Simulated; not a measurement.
Sr2NCl (started from an entry of an open crystallographic database), relaxed with r2SCAN in a PAW code. The symmetry is R-3m (No. 166, trigonal); a = 3.889 Å, c = 21.102 Å in the conventional setting, 23.03 Å³ an atom. Sr is surrounded by 3 N at 2.61 Å and 3 Cl at 3.13 Å; N is surrounded by 6 Sr at 2.61 Å; Cl is surrounded by 6 Sr at 3.13 Å.

The axes x, y and z are those of this cell:
```xyz
4
Lattice="1.9443 1.1225 7.0339 -1.9443 1.1225 7.0339 0.0000 -2.2450 7.0339" Properties=species:S:1:pos:R:3 pbc="T T T"
Sr    0.0000    0.0000    4.8576
Sr    0.0000    0.0000   16.2442
N     0.0000    0.0000   10.5509
Cl    0.0000    0.0000    0.0000
```

Unstrained: PBE gives a direct gap of 1.911 eV at F. With r2SCAN the gap is 2.208 eV and direct, at F. The HSE06 gap is direct at F: 2.919 eV. Meshes: PBE 8×8×8, r2SCAN 8×8×8, HSE06 6×6×6. Strains are changes of length per length. After each strain the atoms were relaxed again with r2SCAN within the symmetry that the strain leaves, so tilts or polar shifts that break it weren't tested; points keep the names that they have in the unstrained zone. Spin-unpolarised throughout; all numbers are computed.

(1) Estimate what biaxial +3.71 % in x and y, z held does to the gap.

(2) Apply isotropic +3.73 % on every length. How far does the gap move, against the unstrained cell?

## Answers

(1) PBE: the gap goes from 1.911 to 1.717 eV (-0.194 eV); it turns from direct (F) to indirect (F → Γ). r2SCAN: the gap goes from 2.208 to 2.175 eV (-0.033 eV); it turns from direct (F) to indirect (F → Γ). The r2SCAN energy rises by 24.8 meV an atom.

(2) PBE: the gap goes from 1.911 to 1.629 eV (-0.282 eV); it turns from direct (F) to indirect (F → Γ). r2SCAN: the gap goes from 2.208 to 2.074 eV (-0.134 eV); it turns from direct (F) to indirect (F → Γ). HSE06: the gap goes from 2.919 to 2.549 eV (-0.370 eV); it turns from direct (F) to indirect (F → Γ). The r2SCAN energy rises by 42.1 meV an atom.

Time and hardware: 11 timed runs behind this (inputs of 4 atoms) took 4.5 s to 3.6 min of wall time each (median 14 s), on 2 to 4 threads of Arm Neoverse N1 or Arm Neoverse V2. Of these: PBE single point (2 runs), 4.5 to 4.8 s each on 4 threads; PBE band structure, 4.8 s on 2 threads; r2SCAN single point (3 runs), 10 to 14 s each on 2 to 4 threads; PBE relaxation, 15 s on 2 threads; r2SCAN relaxation, 52 s on 2 threads; HSE06 single point (2 runs), 2.9 to 3.6 min each on 2 to 4 threads. This isn't a like-for-like benchmark. The hosts were shared, so the times are rough. The program was a development build.
